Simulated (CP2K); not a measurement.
# LiH (Fm-3m) in CP2K: notebook

Runs on LiH. Level: PBEsol. Tasks: single point, equation of state.

All numbers are computed with CP2K 2026.2; they aren't measurements. Logs are shortened: lines on timing, memory, paths and dates and some standing lists are left out, and cuts for length are marked.

### Step 1. Starting point

It takes space group Fm-3m (No. 225, cubic). Conventional cell: a = 4.073 Å, b = 4.073 Å, c = 4.073 Å, α = 90.00°, β = 90.00°, γ = 90.00°. Li (site symmetry m-3m) has 6 H at 2.04 Å as nearest neighbours. H (site symmetry m-3m) is surrounded by 6 Li at 2.04 Å.

### Step 2. Single point, PBEsol, 8.45 Å³/atom

The input, lih_eos.inp:

```
&GLOBAL
  PROJECT lih_eos
  RUN_TYPE ENERGY_FORCE
  PRINT_LEVEL LOW
&END GLOBAL
&FORCE_EVAL
  METHOD QS
  STRESS_TENSOR ANALYTICAL
  &DFT
    BASIS_SET_FILE_NAME BASIS_MOLOPT_UZH
    POTENTIAL_FILE_NAME POTENTIAL_UZH
    &MGRID
      CUTOFF 550
      REL_CUTOFF 60
      NGRIDS 4
    &END MGRID
    &QS
      METHOD GPW
      EPS_DEFAULT 1.0E-9
    &END QS
    &KPOINTS
      SCHEME MONKHORST-PACK 11 11 11
      GAMMA_CENTERED T
      SYMMETRY T
      SYMMETRY_BACKEND SPGLIB
    &END KPOINTS
    &SCF
      SCF_GUESS ATOMIC
      EPS_SCF 1.0E-6
      MAX_SCF 100
      ADDED_MOS 10
      CHOLESKY OFF
      EPS_EIGVAL 1.0E-7
      &DIAGONALIZATION ON
        ALGORITHM STANDARD
      &END DIAGONALIZATION
      &MIXING ON
        METHOD BROYDEN_MIXING
        ALPHA 0.4
        BETA 1.5
        NBUFFER 8
      &END MIXING
      &SMEAR ON
        METHOD FERMI_DIRAC
        ELECTRONIC_TEMPERATURE 300.56
      &END SMEAR
    &END SCF
    &XC
      &XC_FUNCTIONAL
        &GGA_X_PBE_SOL
        &END GGA_X_PBE_SOL
        &GGA_C_PBE_SOL
        &END GGA_C_PBE_SOL
      &END XC_FUNCTIONAL
    &END XC
    &PRINT
      &KPOINTS ON
      &END KPOINTS
      &MULLIKEN ON
      &END MULLIKEN
      &MO ON
        ENERGIES T
        OCCUPATION_NUMBERS T
        &EACH
          QS_SCF 0
        &END EACH
        ADD_LAST NUMERIC
      &END MO
    &END PRINT
  &END DFT
  &SUBSYS
    &CELL
      A 2.8803994732 0.0000000000 0.0000000000
      B 1.4401997366 2.4944991168 0.0000000000
      C 1.4401997366 0.8314997056 2.3518363215
      PERIODIC XYZ
    &END CELL
    &COORD
      Li  0.0000000000 0.0000000000 0.0000000000
      H   2.8803994732 1.6629994112 1.1759181607
    &END COORD
    &KIND Li
      BASIS_SET TZVP-MOLOPT-PBE-GTH-q3
      POTENTIAL GTH-PBE-q3
    &END KIND
    &KIND H
      BASIS_SET TZVP-MOLOPT-PBE-GTH-q1
      POTENTIAL GTH-PBE-q1
    &END KIND
    &PRINT
      &ATOMIC_COORDINATES ON
      &END ATOMIC_COORDINATES
      &CELL ON
      &END CELL
    &END PRINT
  &END SUBSYS
  &PRINT
    &FORCES ON
    &END FORCES
    &STRESS_TENSOR ON
    &END STRESS_TENSOR
  &END PRINT
&END FORCE_EVAL
```

Potentials or basis: POTENTIAL_UZH Li GTH-PBE-q3, H GTH-PBE-q1; TZVP-MOLOPT-PBE-GTH basis.

Launch:

```
$ OMP_NUM_THREADS=1 cp2k.psmp -i lih_eos.inp -o lih_eos.out
```

lih_eos.out:

```text

 CP2K| version string:                                       CP2K version 2026.2
 CP2K| Input file name                                               lih_eos.inp

 GLOBAL| Force Environment number                                              1
 GLOBAL| Basis set file name                                    BASIS_MOLOPT_UZH
 GLOBAL| Potential file name                                       POTENTIAL_UZH
 GLOBAL| MM Potential file name                                     MM_POTENTIAL
 GLOBAL| Coordinate file name                                      __STD_INPUT__
 GLOBAL| Method name                                                        CP2K
 GLOBAL| Project name                                                    lih_eos
 GLOBAL| Run type                                                   ENERGY_FORCE
 GLOBAL| FFT library                                                       FFTW3
[... 6 lines left out ...]
 GLOBAL| Total number of message passing processes                             1
 GLOBAL| Number of threads for this process                                    1
 GLOBAL| CPU model name           Intel(R) Xeon(R) Platinum 8259CL CPU @ 2.50GHz

 CELL| Volume [angstrom^3]:                                            16.898306
 CELL| Vector a [angstrom]:       2.880     0.000     0.000   |a| =     2.880399
 CELL| Vector b [angstrom]:       1.440     2.494     0.000   |b| =     2.880399
 CELL| Vector c [angstrom]:       1.440     0.831     2.352   |c| =     2.880399
 CELL| Angle (b,c), alpha [degree]:                                    60.000000
 CELL| Angle (a,c), beta  [degree]:                                    60.000000
 CELL| Angle (a,b), gamma [degree]:                                    60.000000
 CELL| Numerically orthorhombic:                                              NO
 CELL| Periodicity                                                           XYZ

 CELL_REF| Volume [angstrom^3]:                                        16.898306
 CELL_REF| Vector a [angstrom     2.880     0.000     0.000   |a| =     2.880399
 CELL_REF| Vector b [angstrom     1.440     2.494     0.000   |b| =     2.880399
 CELL_REF| Vector c [angstrom     1.440     0.831     2.352   |c| =     2.880399
 CELL_REF| Angle (b,c), alpha [degree]:                                60.000000
 CELL_REF| Angle (a,c), beta  [degree]:                                60.000000
 CELL_REF| Angle (a,b), gamma [degree]:                                60.000000
 CELL_REF| Numerically orthorhombic:                                          NO
 CELL_REF| Periodicity                                                       XYZ
[... 9 lines left out ...]
 TOTAL NUMBERS AND MAXIMUM NUMBERS

  Total number of            - Atomic kinds:                                   2
                             - Atoms:                                          2
                             - Shell sets:                                     2
                             - Shells:                                         9
                             - Primitive Cartesian functions:                 10
                             - Cartesian basis functions:                     13
                             - Spherical basis functions:                     13

  Maximum angular momentum of- Orbital basis functions:                        1
                             - Local part of the GTH pseudopotential:          6

 MODULE QUICKSTEP: ATOMIC COORDINATES IN ANGSTROM

   Atom Kind Element         X             Y             Z       Z(eff)     Mass
      1    1 Li    3      0.000000      0.000000      0.000000   3.0000   6.9410
      2    2 H     1      2.880399      1.662999      1.175918   1.0000   1.0079

 SCF PARAMETERS         Density guess:                                    ATOMIC
                        --------------------------------------------------------
                        max_scf:                                             100
[... 7 lines left out ...]
[... 30 lines left out ...]

  Total energy:                                                -8.02080849156627
  Total energy (extrapolated to T->0):                         -8.02080849156627

 MO| EIGENVALUES AND OCCUPATION NUMBERS FOR K POINT 1
 MO|
 MO|  Index      Eigenvalue [a.u.]        Eigenvalue [eV]             Occupation
 MO|      1              -1.621245             -44.116313               2.000000
 MO|      2              -0.111319              -3.029131               2.000000
 MO|      3               0.167261               4.551416               0.000000
 MO|      4               0.527561              14.355659               0.000000
 MO|      5               0.722381              19.656988               0.000000
 MO|      6               0.722381              19.656988               0.000000
 MO|      7               1.464907              39.862148               0.000000
 MO|      8               1.509481              41.075073               0.000000
 MO|      9               1.509481              41.075073               0.000000
 MO|     10               1.847203              50.264938               0.000000
 MO|     11               2.697870              73.412780               0.000000
 MO|     12               6.143097             167.162162               0.000000
 MO| Sum:                                                               4.000000
 MO| E(Fermi):            0.010782 a.u.          0.293401 eV
 MO| Band gap:            0.278580 a.u.          7.580547 eV
[... 228 lines left out ...]
 MO| EIGENVALUES AND OCCUPATION NUMBERS FOR K POINT 14
 MO|
 MO|  Index      Eigenvalue [a.u.]        Eigenvalue [eV]             Occupation
 MO|      1              -1.621189             -44.114804               2.000000
 MO|      2              -0.107742              -2.931811               2.000000
 MO|      3               0.251158               6.834363               0.000000
 MO|      4               0.394571              10.736826               0.000000
 MO|      5               0.529508              14.408649               0.000000
 MO|      6               0.695614              18.928614               0.000000
 MO|      7               1.255875              34.174090               0.000000
 MO|      8               1.729950              47.074335               0.000000
 MO|      9               1.839602              50.058109               0.000000
 MO|     10               2.016512              54.872072               0.000000
 MO|     11               2.736666              74.468465               0.000000
 MO|     12               4.952235             134.757159               0.000000
 MO| Sum:                                                               4.000000
 MO| E(Fermi):            0.010782 a.u.          0.293401 eV
 MO| Band gap:            0.358900 a.u.          9.766173 eV

 [... the levels of further k-points ...]

 !-----------------------------------------------------------------------------!
                     Mulliken Population Analysis

 #  Atom  Element  Kind  Atomic population                           Net charge
       1     Li       1          2.567946                              0.432054
       2     H        2          1.432054                             -0.432054
 # Total charge                              4.000000                  0.000000

 !-----------------------------------------------------------------------------!

 ENERGY| Total FORCE_EVAL ( QS ) energy [hartree]             -8.020808542511595

 FORCES| Atomic forces [hartree/bohr]
 FORCES|   Atom     x               y               z               |f|
 FORCES|      1  7.31254240E-15  4.91728424E-14  9.65188021E-14   1.08569429E-13
 FORCES|      2 -7.03251675E-15 -4.84987604E-14 -9.78120567E-14   1.09401940E-13
 FORCES| Sum     2.80025646E-16  6.74081993E-16 -1.29325469E-15
 FORCES| Total atomic force                                       1.48502814E-15

 STRESS| Analytical stress tensor [bar]
 STRESS|                        x                   y                   z
 STRESS|      x       -2.23119562744E+04   9.72502953686E-03   6.87684799546E-03
 STRESS|      y        9.72502953686E-03  -2.23119673126E+04   3.89502988804E-03
 STRESS|      z        6.87684799546E-03   3.89502988804E-03  -2.23119702337E+04
 STRESS| 1/3 Trace                                            -2.23119646069E+04
 STRESS| Determinant                                          -1.11074262167E+13

 STRESS| Eigenvectors and eigenvalues of the analytical stress tensor [bar]
 STRESS|                        1                   2                   3
 STRESS| Eigenvalues  -2.23119730901E+04  -2.23119729062E+04  -2.23119478245E+04
 STRESS|      x          -0.535237857677     -0.219808855468      0.815600700568
 STRESS|      y           0.399011667787      0.785243597986      0.473478807121
 STRESS|      z           0.744520063315     -0.578857978161      0.332585803125
```

Run time: 64 s. Hardware: 1 thread of Intel Xeon Platinum 8259CL at 2.50GHz (Skylake/Cascade Lake), shared host; peak memory 0.27 GiB.

Results:

| Item | Value |
| --- | --- |
| Free energy | -218.2573 eV |
| Pressure | -2.2 GPa |
| Band gap on the k mesh | 3.18 eV, direct |
| Mulliken charges | Li +0.43; H -0.43 e |

Caveat: Mulliken charges move with the basis; the potentials were made for another functional, which shifts forces and pressure; an odd mesh through Γ misses points on the zone boundary, where band edges often lie; the basis of atomic orbitals isn't converged, which shifts pressures, moduli and gaps.

### Step 3. Single point, PBEsol, 8.28 Å³/atom (volume scaled by 0.98)

lih_eos.inp: that of step 2 with these lines changed.

```diff
@@ -11,2 +11,3 @@
     POTENTIAL_FILE_NAME POTENTIAL_UZH
+    WFN_RESTART_FILE_NAME previous-RESTART.kp
     &MGRID
@@ -27,3 +28,3 @@
     &SCF
-      SCF_GUESS ATOMIC
+      SCF_GUESS RESTART
       EPS_SCF 1.0E-6
@@ -72,5 +73,5 @@
     &CELL
-      A 2.8803994732 0.0000000000 0.0000000000
-      B 1.4401997366 2.4944991168 0.0000000000
-      C 1.4401997366 0.8314997056 2.3518363215
+      A 2.8610673506 0.0000000000 0.0000000000
+      B 1.4305336753 2.4777570075 0.0000000000
+      C 1.4305336753 0.8259190025 2.3360517095
       PERIODIC XYZ
@@ -79,3 +80,3 @@
       Li  0.0000000000 0.0000000000 0.0000000000
-      H   2.8803994732 1.6629994112 1.1759181607
+      H   2.8610673506 1.6518380050 1.1680258547
     &END COORD
```

Potentials or basis: POTENTIAL_UZH Li GTH-PBE-q3, H GTH-PBE-q1; TZVP-MOLOPT-PBE-GTH basis.

Launch:

```
$ OMP_NUM_THREADS=1 cp2k.psmp -i lih_eos.inp -o lih_eos.out
```

Run time: 47 s. Hardware: 1 thread of Intel Xeon Platinum 8259CL at 2.50GHz (Skylake/Cascade Lake), shared host; peak memory 0.27 GiB.

The run converged. Its results:

```yaml
Free_energy: -218.2614 eV
Pressure: -1.6 GPa
Band_gap_on_the_k_mesh: 3.17 eV, direct
Mulliken_charges: Li +0.44; H -0.44 e
```

Caveat: Mulliken charges move with the basis; the potentials were made for another functional, which shifts forces and pressure; an odd mesh through Γ misses points on the zone boundary, where band edges often lie; the basis of atomic orbitals isn't converged, which shifts pressures, moduli and gaps.

### Step 4. Single point, PBEsol, 8.62 Å³/atom (volume scaled by 1.02)

lih_eos.inp: that of step 3 with these lines changed.

```diff
@@ -73,5 +73,5 @@
     &CELL
-      A 2.8610673506 0.0000000000 0.0000000000
-      B 1.4305336753 2.4777570075 0.0000000000
-      C 1.4305336753 0.8259190025 2.3360517095
+      A 2.8994755223 0.0000000000 0.0000000000
+      B 1.4497377612 2.5110194599 0.0000000000
+      C 1.4497377612 0.8370064866 2.3674118504
       PERIODIC XYZ
@@ -80,3 +80,3 @@
       Li  0.0000000000 0.0000000000 0.0000000000
-      H   2.8610673506 1.6518380050 1.1680258547
+      H   2.8994755223 1.6740129732 1.1837059252
     &END COORD
```

Launch:

```
$ OMP_NUM_THREADS=1 cp2k.psmp -i lih_eos.inp -o lih_eos.out
```

It took 60 s on 1 thread of Intel Xeon Platinum 8259CL at 2.50GHz (Skylake/Cascade Lake), shared host; peak memory 0.27 GiB.

Results (log left out):

```yaml
Free_energy: -218.2520 eV
Pressure: -2.8 GPa
Band_gap_on_the_k_mesh: 3.19 eV, direct
Mulliken_charges: Li +0.43; H -0.43 e
```

Caveat: Mulliken charges move with the basis; the potentials were made for another functional, which shifts forces and pressure; an odd mesh through Γ misses points on the zone boundary, where band edges often lie; the basis of atomic orbitals isn't converged, which shifts pressures, moduli and gaps.

### Step 5. Single point, PBEsol, 8.11 Å³/atom (volume scaled by 0.96)

lih_eos.inp: that of step 4 with these lines changed.

```diff
@@ -73,5 +73,5 @@
     &CELL
-      A 2.8994755223 0.0000000000 0.0000000000
-      B 1.4497377612 2.5110194599 0.0000000000
-      C 1.4497377612 0.8370064866 2.3674118504
+      A 2.8414703839 0.0000000000 0.0000000000
+      B 1.4207351919 2.4607855365 0.0000000000
+      C 1.4207351919 0.8202618455 2.3200508532
       PERIODIC XYZ
@@ -80,3 +80,3 @@
       Li  0.0000000000 0.0000000000 0.0000000000
-      H   2.8994755223 1.6740129732 1.1837059252
+      H   2.8414703838 1.6405236910 1.1600254266
     &END COORD
```

Launch:

```
$ OMP_NUM_THREADS=1 cp2k.psmp -i lih_eos.inp -o lih_eos.out
```

Wall time 64 s (1 thread of Intel Xeon Platinum 8259CL at 2.50GHz (Skylake/Cascade Lake), shared host); peak memory 0.27 GiB.

Results (log left out):

```yaml
Free_energy: -218.2641 eV
Pressure: -0.9 GPa
Band_gap_on_the_k_mesh: 3.16 eV, direct
Mulliken_charges: Li +0.44; H -0.44 e
```

Caveat: Mulliken charges move with the basis; the potentials were made for another functional, which shifts forces and pressure; an odd mesh through Γ misses points on the zone boundary, where band edges often lie; the basis of atomic orbitals isn't converged, which shifts pressures, moduli and gaps.

### Step 6. Single point, PBEsol, 8.79 Å³/atom (volume scaled by 1.04)

lih_eos.inp: that of step 5 with these lines changed.

```diff
@@ -73,5 +73,5 @@
     &CELL
-      A 2.8414703839 0.0000000000 0.0000000000
-      B 1.4207351919 2.4607855365 0.0000000000
-      C 1.4207351919 0.8202618455 2.3200508532
+      A 2.9183038130 0.0000000000 0.0000000000
+      B 1.4591519065 2.5273252380 0.0000000000
+      C 1.4591519065 0.8424417460 2.3827850854
       PERIODIC XYZ
@@ -80,3 +80,3 @@
       Li  0.0000000000 0.0000000000 0.0000000000
-      H   2.8414703838 1.6405236910 1.1600254266
+      H   2.9183038130 1.6848834920 1.1913925427
     &END COORD
```

Potentials or basis: POTENTIAL_UZH Li GTH-PBE-q3, H GTH-PBE-q1; TZVP-MOLOPT-PBE-GTH basis.

Launch:

```
$ OMP_NUM_THREADS=1 cp2k.psmp -i lih_eos.inp -o lih_eos.out
```

Run time: 57 s. Hardware: 1 thread of Intel Xeon Platinum 8259CL at 2.50GHz (Skylake/Cascade Lake), shared host; peak memory 0.27 GiB.

Results (log left out):

| Property | Result |
| --- | --- |
| Free energy | -218.2456 eV |
| Pressure | -3.3 GPa |
| Band gap on the k mesh | 3.20 eV, direct |
| Mulliken charges | Li +0.43; H -0.43 e |

Caveat: Mulliken charges move with the basis; the potentials were made for another functional, which shifts forces and pressure; an odd mesh through Γ misses points on the zone boundary, where band edges often lie; the basis of atomic orbitals isn't converged, which shifts pressures, moduli and gaps.

### Step 7. Single point, PBEsol, 7.94 Å³/atom (volume scaled by 0.94)

lih_eos.inp: that of step 6 with these lines changed.

```diff
@@ -73,5 +73,5 @@
     &CELL
-      A 2.9183038130 0.0000000000 0.0000000000
-      B 1.4591519065 2.5273252380 0.0000000000
-      C 1.4591519065 0.8424417460 2.3827850854
+      A 2.8215993115 0.0000000000 0.0000000000
+      B 1.4107996557 2.4435766830 0.0000000000
+      C 1.4107996557 0.8145255610 2.3038261905
       PERIODIC XYZ
@@ -80,3 +80,3 @@
       Li  0.0000000000 0.0000000000 0.0000000000
-      H   2.9183038130 1.6848834920 1.1913925427
+      H   2.8215993114 1.6290511220 1.1519130953
     &END COORD
```

Launch:

```
$ OMP_NUM_THREADS=1 cp2k.psmp -i lih_eos.inp -o lih_eos.out
```

It took 65 s on 1 thread of Intel Xeon Platinum 8259CL at 2.50GHz (Skylake/Cascade Lake), shared host; peak memory 0.26 GiB.

The run converged. Its results:

| Quantity | Value |
| --- | --- |
| Free energy | -218.2653 eV |
| Pressure | -0.2 GPa |
| Band gap on the k mesh | 3.15 eV, direct |
| Mulliken charges | Li +0.44; H -0.44 e |

Caveat: Mulliken charges move with the basis; the potentials were made for another functional, which shifts forces and pressure; an odd mesh through Γ misses points on the zone boundary, where band edges often lie; the basis of atomic orbitals isn't converged, which shifts pressures, moduli and gaps.

### Step 8. Single point, PBEsol, 8.96 Å³/atom (volume scaled by 1.06)

lih_eos.inp: that of step 7 with these lines changed.

```diff
@@ -73,5 +73,5 @@
     &CELL
-      A 2.8215993115 0.0000000000 0.0000000000
-      B 1.4107996557 2.4435766830 0.0000000000
-      C 1.4107996557 0.8145255610 2.3038261905
+      A 2.9368922366 0.0000000000 0.0000000000
+      B 1.4684461183 2.5434232850 0.0000000000
+      C 1.4684461183 0.8478077617 2.3979624696
       PERIODIC XYZ
@@ -80,3 +80,3 @@
       Li  0.0000000000 0.0000000000 0.0000000000
-      H   2.8215993114 1.6290511220 1.1519130953
+      H   2.9368922366 1.6956155233 1.1989812348
     &END COORD
```

Launch:

```
$ OMP_NUM_THREADS=1 cp2k.psmp -i lih_eos.inp -o lih_eos.out
```

Wall time 56 s (1 thread of Intel Xeon Platinum 8259CL at 2.50GHz (Skylake/Cascade Lake), shared host); peak memory 0.27 GiB.

Results (log left out):

```
Free energy            : -218.2382 eV
Pressure               : -3.8 GPa
Band gap on the k mesh : 3.21 eV, direct
Mulliken charges       : Li +0.42; H -0.42 e
```

Caveat: Mulliken charges move with the basis; the potentials were made for another functional, which shifts forces and pressure; an odd mesh through Γ misses points on the zone boundary, where band edges often lie; the basis of atomic orbitals isn't converged, which shifts pressures, moduli and gaps.

### Step 9. Equation of state, PBEsol

Potentials or basis: POTENTIAL_UZH Li GTH-PBE-q3, H GTH-PBE-q1; TZVP-MOLOPT-PBE-GTH basis.

No new run: the results of the series are fitted here.

Results:

```
Equilibrium volume : 7.90 Å³/atom (rough: see the caveat)
Bulk modulus       : 37 GPa (rough)
```

Energy against volume, from the lowest point:
| volume (Å³/atom) | energy (meV/atom) |
| --- | --- |
| 7.942 | 0.00 |
| 8.111 | 0.63 |
| 8.280 | 1.99 |
| 8.449 | 4.02 |
| 8.618 | 6.67 |
| 8.787 | 9.89 |
| 8.956 | 13.59 |

Caveat: the minimum lies near or beyond the end of the volumes run; the potentials were made for another functional, which shifts forces and pressure; the basis of atomic orbitals isn't converged, which shifts pressures, moduli and gaps.
